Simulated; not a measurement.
## MnPd: strain energy, fitted

MnPd, P4/mmm, a = 3.010 Å, c = 3.350 Å. The structure is a Materials Project entry; whether it is the stable form wasn't checked. The program: PBE, PAW, 420 eV, Γ-centred 14×14×12 mesh on 2 atoms, Gaussian smearing 0.10 eV; collinear spin, largest moment 3.9 μB. Series: strain along c alone, the other axes held, atoms fixed by symmetry; x is the strain in per cent. y is the free energy over the unstrained cell, V0 = 15.179 Å³/atom.

| x (%) | y (meV/atom) |
| --- | --- |
| -6.0 | ? |
| -4.0 | 13.21 |
| -2.0 | 3.23 |
| 0.0 | 0.00 |
| 2.0 | 3.02 |
| 4.0 | 11.25 |
| 6.0 | 23.94 |

**Question.** Fit y = c2 x² + c3 x³ to the other rows, turn c2 into a modulus, and predict the missing energy.

**Answer.** Least squares on the rows shown. y = 0.76306 x² − 0.016183 x³. In eV per unit strain² c2 is 7.631; this is C33 with relaxed ions (E = ½ C33 V0 ε²): 2 × 7.631 × 160.2 / (15.179) = 161 GPa. At x = -6.0 the fit asked for gives 30.97 meV/atom. The run gave 30.05 meV/atom, so the fit is 0.92 meV/atom too high, 3.1 % of the span of the series, against an rms of 0.06 meV/atom on the fitted rows. The row lies outside the fitted range. With a term in x⁴ added, a fit to the same known rows predicts 30.47 meV/atom, which recovers part of the miss; the known rows don't hold the rest.

Only parallel moments were tried here. The moments are parallel here; the real alloy orders antiferromagnetically, with another cell and stiffness.

Cost: 7 of the runs behind this (PBE single point; inputs of 2 atoms) needed 18 to 34 s of wall time each (median 29 s), on one thread (processor not recorded). The program was a development build.
